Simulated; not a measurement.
## AlAs: an elastic constant from a strain scan

All numbers below come from DFT PBE, scalar-relativistic, plane waves, PAW. The runs took a 420 eV cutoff, a Γ-centred 20×20×20 mesh and Gaussian smearing (0.15 eV). No spin polarisation. Energies are free energies at this smearing, counted from the undisturbed cell; pressure is positive in compression.

Reference structure (relaxed at this level; with this scan's settings it stands at -0.1 GPa; this rock-salt form isn't the usual structure):

```yaml
crystal:
  lattice:
    - [0.00000, 2.65229, 2.65229]
    - [2.65229, 0.00000, 2.65229]
    - [2.65229, 2.65229, 0.00000]
  atoms:
    - { symbol: Al, position: [0.50000, 0.50000, 0.50000] }
    - { symbol: As, position: [0.00000, 0.00000, 0.00000] }
```

The cell is strained by ε times the Voigt pattern (0, 0, 0, 0, 0, 1) (xx, yy, zz, yz, xz, xy; engineering shear) with fractional coordinates fixed. The cell holds 2 atoms in V0 = 37.32 Å³. The stress column is τ = (1/V0) dE/dε, got from the stress tensor σ (compression positive) at each point as −det(1 + εP) σ : P(1 + εP)⁻¹, with P the pattern as a tensor.

| ε | ΔE (meV/atom) | τ (GPa) |
| --- | --- | --- |
| -0.0175 | 0.464 | -0.454 |
| -0.0150 | 0.341 | -0.390 |
| -0.0125 | 0.237 | -0.325 |
| -0.0100 | 0.152 | -0.260 |
| -0.0075 | 0.085 | -0.195 |
| -0.0050 | 0.038 | -0.130 |
| -0.0025 | 0.010 | -0.065 |
| 0.0000 | 0.000 | 0.000 |
| 0.0025 | 0.010 | 0.065 |
| 0.0050 | 0.038 | 0.130 |
| 0.0075 | 0.085 | 0.195 |
| 0.0100 | 0.152 | 0.260 |
| 0.0125 | 0.237 | 0.325 |
| 0.0150 | 0.341 | 0.390 |
| 0.0175 | 0.464 | 0.454 |
| 0.0200 | ? | ? |

Question: Which combination of elastic constants does this scan measure, and how large is it?

Answer: For small ε, τ = τ0 + Kε with K = pᵀCp, which for this pattern is C44 in the cubic axes. The parabola through τ at ε = -0.0025, 0 and 0.0025 has slope K = 26.0 GPa at zero. The energies per cell, E = NΔE, of the wider pair ε = ±0.0175 give K = 2[E(ε₊)/ε₊ − E(ε₋)/ε₋]/[(ε₊ − ε₋)V0] = 26.0 GPa, in agreement.

Question: Predict the withheld row at ε = 0.0200 from the harmonic law, and compare.

Answer: ΔE = V0(τ0 ε + Kε²/2)/N = 0.607 meV/atom and τ = 0.52 GPa. The calculation gives 0.606 meV/atom and 0.52 GPa, a miss of 0.01 meV/atom at most, so the harmonic law still holds here.

In a metal these slopes depend on the k mesh and the smearing.

Cost: 9 runs of about 4.9 core-minutes in all, on Arm Neoverse V1 (shared hosts).